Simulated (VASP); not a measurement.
Cs2O, 3 atoms in the cell. Symmetry: R-3m, No. 166, trigonal system. Conventional cell: a = 5.397 Å, b = 5.397 Å, c = 13.609 Å, α = 90.00°, β = 90.00°, γ = 120.00°. Around Cs (site symmetry 3m) lie 4 O at 3.30 to 3.35 Å and 3 Cs at 3.73 Å. O (site symmetry -3m) has 8 Cs at 3.30 to 3.35 Å as nearest neighbours. The cell comes from a database or a generator and needn't be the stable form of this composition. The cell isn't the ideal one: Se replaced by O, lengths x 0.947, strained and moved within the space group.

| Quantity | Value |
| --- | --- |
| Program | VASP 6.6.1 |
| Task | single point |
| Functional | PBE |
| Potentials or basis | VASP PAW PBE potentials, release 64 (Cs_sv, O) |
| Cutoff | 520 eV |
| k mesh | 6 × 6 × 6 |
| Occupations | gaussian, width 0.02 eV |
| Spin | no spin polarisation |
| Dipole correction | no |
| Further INCAR settings | ALGO = Fast; EDIFF = 1e-06; NBANDS = 19 |

Potentials or basis: VASP PAW PBE potentials, release 64 (Cs_sv, O).

The run is started by

```sh
$ cat potpaw_PBE.64/Cs_sv/POTCAR potpaw_PBE.64/O/POTCAR > POTCAR
$ mpirun -np 1 vasp_std > vasp.out
```

Hardware: 1 thread of Intel(R) Xeon(R) Platinum 8488C (Sapphire Rapids) (shared host).

How long does it take, and how much memory?

It took 100 s on 1 thread of Intel(R) Xeon(R) Platinum 8488C (Sapphire Rapids) (shared host), peak memory 0.27 GiB. Counts: scf iterations 19, k points 32.
